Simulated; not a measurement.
As: the effect of functional

The system is As.

```
As
1.0
     2.68554    0.00000    0.00000
     0.00000    2.68554    0.00000
     0.00000    0.00000    2.68554
As
1
Direct
  0.50000 0.50000 0.50000
```

This isn't the form of As at room conditions, which is rhombohedral.

The cell isn't the ideal one: volume scaled by 0.98.

Alike in all runs:

| Property | Result |
| --- | --- |
| Program | unnamed code |
| Task | single point |
| Potentials or basis | all-electron LAPW, scalar-relativistic |
| Cutoff | 241 eV (chosen from the basis error) |
| Basis error allowed | 0.001 eV/atom |
| k mesh | 10 × 10 × 10 |
| Occupations | fermi-dirac, width 0.05 eV |
| Spin | no spin polarisation |

```tsv
functional	pressure (GPa)
LDA	?
PBEsol	0.2
r2SCAN	1.7
```

Task: What does the run with functional LDA give?

Result: Pressure -1.5 GPa.

Time and hardware: 3 timed runs behind this needed 3.3 to 4.3 s of wall time each, on one thread of AMD EPYC 7R43 (Zen 3). The hosts were shared, so the times are rough. The program was a development build.
